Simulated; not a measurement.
# VO2 (P1): convergence with k mesh

Aim: find how far k mesh must go before the results for VO2 settle, at PBE. This setting moves, with any that are tied to it; all else stays.

All numbers are computed with an electronic-structure code; they aren't measurements. Logs are shortened: lines on timing, memory, paths and dates and some standing lists are left out, and cuts for length are marked.

### Step 1. The cell of the first run

The typed cell holds 3 atoms: a = 2.943 Å, b = 2.943 Å, c = 5.048 Å, α = 105.22°, β = 105.22°, γ = 62.81°.

The cell comes from a database or a generator and needn't be the stable form of this composition.

The cell isn't the ideal one: atoms moved at random, drawn with an rms of 0.05 Å.

### Step 2. With k mesh 3 × 3 × 2

File input.yaml:

```yaml
crystal:
  lattice:
    - [2.512075, -1.533597, 0.0]
    - [2.512075, 1.533597, 0.0]
    - [-1.552908, 0.0, 4.803229]
  atoms:
    - { symbol: V, position: [-0.019391, 0.006504, 0.006183], spin: 2.0 }
    - { symbol: O, position: [0.251145, 0.269626, 0.794799] }
    - { symbol: O, position: [0.747619, 0.737994, 0.197512] }
hamiltonian:
  xc: pbe
  pseudopotentials: { kind: nc, accuracy: standard }
magnetization:
  spin_polarized: true
kpoints:
  mp_grid: { grid: [3, 3, 2] }
scf:
  occupations: { method: fermi_dirac, width: 0.1 }
output:
  forces: true
  stress: true
  eigenvalues: true
```

Potentials or basis: PseudoDojo standard (PBE files).

Started as:

```sh
dft run input.yaml --threads 2 --pin off --max-ram 5632MiB --backend cpu --events-out ev --progress --plain --runs-dir out
```

What it wrote:

```text
Warning: RAYON_NUM_THREADS=2 ignored (pool sized by the plan → 2); use --threads N
Engine: dft, x86_64-unknown-linux-gnu
Pseudopotentials: kind: nc
Pseudopotential: V, nc, valence charge 13, recommended cutoff 1142.878222 eV (normal), V.nc.paw (PseudoDojo's, or run here from an input of PseudoDojo's; its table is named by hamiltonian.pseudopotentials.accuracy)
Pseudopotential: O, nc, valence charge 6, recommended cutoff 1142.878222 eV (normal), O.nc.paw (PseudoDojo's, or run here from an input of PseudoDojo's; its table is named by hamiltonian.pseudopotentials.accuracy)
Functional definition: PBE
  parameter kappa = 0.804
  parameter beta = 0.06672455060314922
  exchange = pbe_x(kappa = kappa, mu = beta*pi^2/3)
  correlation = pbe_c(beta = beta)
Crystal: 3 atoms, lattice volume = 37.009 Å³
Basis set: ecut = 1142.878222 eV, 3257 PW (Γ), exchange–correlation on 72×72×120 points (8 copies of the dense FFT grid, shifted against one another)
Bands: 18, of which v1, the nominal top of the filled ones, is band 13 counted from 1 (12 counted from 0)
Symmetry: 1 space group operations
Space group: P1 (ITA 1), of the structure as read, at distance tolerance 3.3e-5 Å
Magnetic group: BNS 1.1 (UNI 1), of the structure as read, at distance tolerance 3.3e-5 Å
k-points: 10 of 18 (time reversal used)
Non-local potential: V, projectors of the file, l = 0: 2, l = 1: 2, l = 2: 2
Non-local potential: O, projectors of the file, l = 0: 2, l = 1: 2, l = 2: 1
Initial density: superposition of atomic densities (chi_scale 0.1, normalization cell, long waves kept (reshape's long-wave potential 0.08 eV rms))
Starting moments: Σ|m| = 2 μB on 1 of 3 sites
Initial wavefunctions: pseudopotential atomic-orbital guess
Functional: x = pbe(κ = 0.804, μ = 0.2195149727645171), c = pbe(β = 0.06672455060314922)
SCF iter   1: F=—  HF=-2911.169539 eV  |F-HF|=—  |Δ(HF+E_count)|=         —  Δρ=7.82e-2 (↑4.98e-2 ↓7.82e-2)  dr2=4.22e0  dr2_m=7.22e-1  M=1.000 μB ∫|m|=1.622 μB  β_m=0.30  ethr=3.10e-3  ⟨swp⟩=7.1  Hψ=2058  notcnv=0
preconditioner: auto → none  [metal: Δε(μ)=0.152 eV  Ē_g=10.470 eV  σ=0.100 eV  W_gap=0.33  n_scr=8 (ndim 8)  ℏωp=25.2 eV  f_vac=0.083  D(μ)=1.90/eV (n_scr^D=20)  sad-step TF]
SCF iter   2: F=—  HF=-2910.847348 eV  |F-HF|=—  |Δ(HF+E_count)|=   3.22e-1  Δρ=4.62e-2 (↑4.18e-2 ↓4.62e-2)  dr2=1.09e0  dr2_m=4.81e-1  M=1.000 μB ∫|m|=1.429 μB  β_m=0.30  ethr=3.10e-3  ⟨swp⟩=2.2  Hψ=635  notcnv=0
spin-set hold released at iteration 2 (site moments show no strong build): the magnetisation degrees of freedom join the quasi-Newton model from the next iteration; the mixer history was kept
[... 16 lines left out ...]
Per-site moments (μB) at R_I (Å): [(0.8030755055652101, 0.746103927048286), (-0.049075744550232024, 0.8058092294438634), (-0.06016974296972118, 0.746103927048286)]
Free energy (F): -2910.652050 eV
Harris-Foulkes:  -2910.652050 eV  (|F-HF|=2.99e-8)
Internal energy: -2910.605088 eV  (E = F + TS)
E sigma→0 (E₀):  -2910.628569 eV
Entropy (-TS):   -0.046962 eV (-15.654 meV/atom)
Fermi energy:    7.465748 eV
--- Per-component energies (eV) ---
  E_band       = -305.190598
  E_kinetic    = 1413.050031
  E_local      = -3107.756664  (includes V_loc(G=0)·N_el)
  E_nonlocal   = -114.462258
  E_hartree    = 1034.419230
  E_xc         = -536.210240
  E_vxc        = -564.856792  (∫ρ·V_xc dr)
  E_ewald      = -1599.645187
  E_smearing   = -0.046962  (= −TS)
  E_closure    = 0.000000  (closes the sum)
  Σ components = -2910.652050   (vs F -2910.652050, Δ=0.00e0)
--- Forces (eV/Å), atoms counted from 1 ---
  atom   1  V      0.11814525     0.11643719    -1.16916930
  atom   2  O      0.47849407    -0.20370104     0.94345502
  atom   3  O     -0.59663620     0.08725904     0.22574090
  max |Σ_I F_I| component: 2.66e-5 eV/Å
--- Stress (GPa, compression-positive) ---
       -4.851769       0.089007      -4.407615
        0.089007     -13.072397       1.219210
       -4.407615       1.219210      -2.518284
  P = ⅓ Tr σ = -6.8142 GPa (-68.142 kbar)
--- Band table (eV; the first three rows and the last of 20) ---
  k-point 0 ↑: bands = ["-58.6554", "-32.4861", "-32.3440", "-32.3247", "-12.0863", "-10.0946", "1.3476", "1.6131", "1.7174", "5.2598", "5.3798", "5.5144", "6.7947", "7.0111", "8.6021", "10.8972", "11.4213", "13.3877"]
  k-point 1 ↑: bands = ["-58.6554", "-32.4865", "-32.3441", "-32.3248", "-12.0052", "-10.2198", "1.6260", "1.7153", "1.9974", "4.4809", "5.2303", "5.3657", "6.7911", "7.0089", "8.6230", "10.9116", "11.4674", "15.2040"]
  k-point 2 ↑: bands = ["-58.6294", "-32.6090", "-32.4248", "-32.3521", "-11.2733", "-10.3607", "1.3233", "2.1944", "2.5868", "3.0774", "4.3840", "5.2533", "7.3821", "7.7670", "8.1899", "10.0730", "11.1293", "16.4527"]
  k-point 9 ↓: bands = ["-57.4279", "-31.7964", "-31.2654", "-30.9269", "-11.0279", "-10.3877", "1.7420", "2.0892", "2.4875", "3.8219", "3.9948", "4.6015", "8.4429", "9.0680", "9.3574", "10.7587", "11.4920", "19.2400"]
```

It took 6.1 s on 2 threads of Intel Xeon at 2.50GHz (Skylake/Cascade Lake), shared host; peak memory 0.36 GiB.

Results:

```yaml
Free_energy: -2910.6520 eV
Pressure: -6.8 GPa
Largest_force: 1.181 eV/Å
Band_gap_on_the_k_mesh: none (metal or under the smearing width)
Net_moment: 1.00 μB per cell
Absolute_moment: 1.24 μB per cell
Site_moments: V +0.80; O -0.05, -0.06 μB
```

### Step 3. With k mesh 4 × 4 × 2

input.yaml, as its differences from that of step 2:

```diff
@@ -15,3 +15,3 @@
 kpoints:
-  mp_grid: { grid: [3, 3, 2] }
+  mp_grid: { grid: [4, 4, 2] }
 scf:
```

Potentials or basis: PseudoDojo standard (PBE files).

Started as:

```sh
dft run input.yaml --threads 2 --pin off --max-ram 5632MiB --backend cpu --events-out ev --progress --plain --runs-dir out
```

Run time: 10 s. Hardware: 2 threads of Intel Xeon at 2.50GHz (Skylake/Cascade Lake), shared host; peak memory 0.39 GiB.

What came out:

- Free energy: -2910.6462 eV
- Pressure: -6.4 GPa
- Largest force: 1.173 eV/Å
- Band gap on the k mesh: none (metal or under the smearing width)
- Net moment: 1.00 μB per cell
- Absolute moment: 1.21 μB per cell
- Site moments: V +0.80; O -0.04, -0.05 μB

### Step 4. With k mesh 5 × 5 × 3

input.yaml, as its differences from that of step 3:

```diff
@@ -15,3 +15,3 @@
 kpoints:
-  mp_grid: { grid: [4, 4, 2] }
+  mp_grid: { grid: [5, 5, 3] }
 scf:
```

Started as:

```sh
dft run input.yaml --threads 2 --pin off --max-ram 5632MiB --backend cpu --events-out ev --progress --plain --runs-dir out
```

Run time: 20 s. Hardware: 2 threads of Intel Xeon at 2.50GHz (Skylake/Cascade Lake), shared host; peak memory 0.45 GiB.

Results:

| Property | Result |
| --- | --- |
| Free energy | -2910.6633 eV |
| Pressure | -6.5 GPa |
| Largest force | 1.140 eV/Å |
| Band gap on the k mesh | none (metal or under the smearing width) |
| Net moment | 1.00 μB per cell |
| Absolute moment | 1.22 μB per cell |
| Site moments | V +0.80; O -0.04, -0.06 μB |

### Step 5. With k mesh 6 × 6 × 3

input.yaml, as its differences from that of step 4:

```diff
@@ -15,3 +15,3 @@
 kpoints:
-  mp_grid: { grid: [5, 5, 3] }
+  mp_grid: { grid: [6, 6, 3] }
 scf:
```

Started as:

```sh
dft run input.yaml --threads 2 --pin off --max-ram 5632MiB --backend cpu --events-out ev --progress --plain --runs-dir out
```

Wall time 26 s (2 threads of Intel Xeon at 2.50GHz (Skylake/Cascade Lake), shared host); peak memory 0.49 GiB.

What came out:

- Free energy: -2910.6625 eV
- Pressure: -6.5 GPa
- Largest force: 1.144 eV/Å
- Band gap on the k mesh: none (metal or under the smearing width)
- Net moment: 1.00 μB per cell
- Absolute moment: 1.22 μB per cell
- Site moments: V +0.80; O -0.04, -0.06 μB

### Step 6. With k mesh 7 × 7 × 4

input.yaml, as its differences from that of step 5:

```diff
@@ -15,3 +15,3 @@
 kpoints:
-  mp_grid: { grid: [6, 6, 3] }
+  mp_grid: { grid: [7, 7, 4] }
 scf:
```

Potentials or basis: PseudoDojo standard (PBE files).

Started as:

```sh
dft run input.yaml --threads 2 --pin off --max-ram 5632MiB --backend cpu --events-out ev --progress --plain --runs-dir out
```

Run time: 42 s. Hardware: 2 threads of Intel Xeon at 2.50GHz (Skylake/Cascade Lake), shared host; peak memory 0.62 GiB.

The run converged. Its results:

| Property | Result |
| --- | --- |
| Free energy | -2910.6620 eV |
| Pressure | -6.5 GPa |
| Largest force | 1.140 eV/Å |
| Band gap on the k mesh | none (metal or under the smearing width) |
| Net moment | 1.00 μB per cell |
| Absolute moment | 1.22 μB per cell |
| Site moments | V +0.80; O -0.04, -0.06 μB |

### Step 7. With k mesh 9 × 9 × 5

input.yaml, as its differences from that of step 6:

```diff
@@ -15,3 +15,3 @@
 kpoints:
-  mp_grid: { grid: [7, 7, 4] }
+  mp_grid: { grid: [9, 9, 5] }
 scf:
```

Started as:

```sh
dft run input.yaml --threads 2 --pin off --max-ram 5632MiB --backend cpu --events-out ev --progress --plain --runs-dir out
```

Run time: 85 s. Hardware: 2 threads of Intel Xeon at 2.50GHz (Skylake/Cascade Lake), shared host; peak memory 0.92 GiB.

It converged, with:

```
Free energy            : -2910.6621 eV
Pressure               : -6.5 GPa
Largest force          : 1.140 eV/Å
Band gap on the k mesh : none (metal or under the smearing width)
Net moment             : 1.00 μB per cell
Absolute moment        : 1.22 μB per cell
Site moments           : V +0.80; O -0.04, -0.06 μB
```

### Step 8. With k mesh 12 × 12 × 6

input.yaml, as its differences from that of step 7:

```diff
@@ -15,3 +15,3 @@
 kpoints:
-  mp_grid: { grid: [9, 9, 5] }
+  mp_grid: { grid: [12, 12, 6] }
 scf:
```

Started as:

```sh
dft run input.yaml --threads 2 --pin off --max-ram 5632MiB --backend cpu --events-out ev --progress --plain --runs-dir out
```

Run time: 3.2 min. Hardware: 2 threads of Intel Xeon at 2.50GHz (Skylake/Cascade Lake), shared host; peak memory 1.6 GiB.

Results (log left out):

- Free energy: -2910.6622 eV
- Pressure: -6.5 GPa
- Largest force: 1.140 eV/Å
- Band gap on the k mesh: none (metal or under the smearing width)
- Net moment: 1.00 μB per cell
- Absolute moment: 1.22 μB per cell
- Site moments: V +0.80; O -0.04, -0.06 μB

### Step 9. With k mesh 14 × 14 × 8

input.yaml, as its differences from that of step 8:

```diff
@@ -15,3 +15,3 @@
 kpoints:
-  mp_grid: { grid: [12, 12, 6] }
+  mp_grid: { grid: [14, 14, 8] }
 scf:
```

Potentials or basis: PseudoDojo standard (PBE files).

Started as:

```sh
dft run input.yaml --threads 2 --pin off --max-ram 5632MiB --backend cpu --events-out ev --progress --plain --runs-dir out
```

Run time: 5.5 min. Hardware: 2 threads of Intel Xeon at 2.50GHz (Skylake/Cascade Lake), shared host; peak memory 2.6 GiB.

The run converged. Its results:

```
Free energy            : -2910.6622 eV
Pressure               : -6.5 GPa
Largest force          : 1.140 eV/Å
Band gap on the k mesh : none (metal or under the smearing width)
Net moment             : 1.00 μB per cell
Absolute moment        : 1.22 μB per cell
Site moments           : V +0.80; O -0.04, -0.06 μB
```

### Step 10. With k mesh 17 × 17 × 9

input.yaml, as its differences from that of step 9:

```diff
@@ -15,3 +15,3 @@
 kpoints:
-  mp_grid: { grid: [14, 14, 8] }
+  mp_grid: { grid: [17, 17, 9] }
 scf:
```

Started as:

```sh
dft run input.yaml --threads 2 --pin off --max-ram 5632MiB --backend cpu --events-out ev --progress --plain --runs-dir out
```

Run time: 9.5 min. Hardware: 2 threads of Intel Xeon at 2.50GHz (Skylake/Cascade Lake), shared host; peak memory 4 GiB.

It converged, with:

| Quantity | Value |
| --- | --- |
| Free energy | -2910.6622 eV |
| Pressure | -6.5 GPa |
| Largest force | 1.140 eV/Å |
| Band gap on the k mesh | none (metal or under the smearing width) |
| Net moment | 1.00 μB per cell |
| Absolute moment | 1.22 μB per cell |
| Site moments | V +0.80; O -0.04, -0.06 μB |

### Step 11. Summary

| k mesh | energy less the tightest run, at zero smearing (meV/atom) | pressure (GPa) | largest force (eV/Å) | absolute moment (μB) | SCF cycles | CPU time (s) | peak memory (GiB) |
| --- | --- | --- | --- | --- | --- | --- | --- |
| 3 × 3 × 2 | 3.43 | -6.81 | 1.181 | 1.24 | 13 | 11 | 0.36 |
| 4 × 4 × 2 | 5.40 | -6.45 | 1.173 | 1.21 | 14 | 19 | 0.39 |
| 5 × 5 × 3 | -0.39 | -6.52 | 1.140 | 1.22 | 13 | 36 | 0.45 |
| 6 × 6 × 3 | -0.03 | -6.47 | 1.144 | 1.22 | 14 | 48 | 0.49 |
| 7 × 7 × 4 | 0.17 | -6.47 | 1.140 | 1.22 | 14 | 78 | 0.62 |
| 9 × 9 × 5 | 0.06 | -6.48 | 1.140 | 1.22 | 14 | 160 | 0.92 |
| 12 × 12 × 6 | -0.01 | -6.48 | 1.140 | 1.22 | 14 | 370 | 1.6 |
| 14 × 14 × 8 | 0.00 | -6.48 | 1.140 | 1.22 | 14 | 630 | 2.6 |
| 17 × 17 × 9 | 0.00 | -6.48 | 1.140 | 1.22 | 14 | 1000 | 4 |

Against the tightest run, the energy stays within 1 meV/atom from 5 × 5 × 3 on; the pressure stays within 0.1 GPa from 4 × 4 × 2 on; the largest force stays within 0.005 eV/Å from 5 × 5 × 3 on; the absolute moment stays within 0.02 μB from 3 × 3 × 2 on. Meshes of other sizes hit other points, so gaps and Fermi surfaces needn't settle smoothly. The tightest run that finished is the yardstick and may itself not be fully converged.

Caveats: semilocal functionals often make such compounds metallic where correlation or magnetic order opens a gap, which also shifts bond lengths.
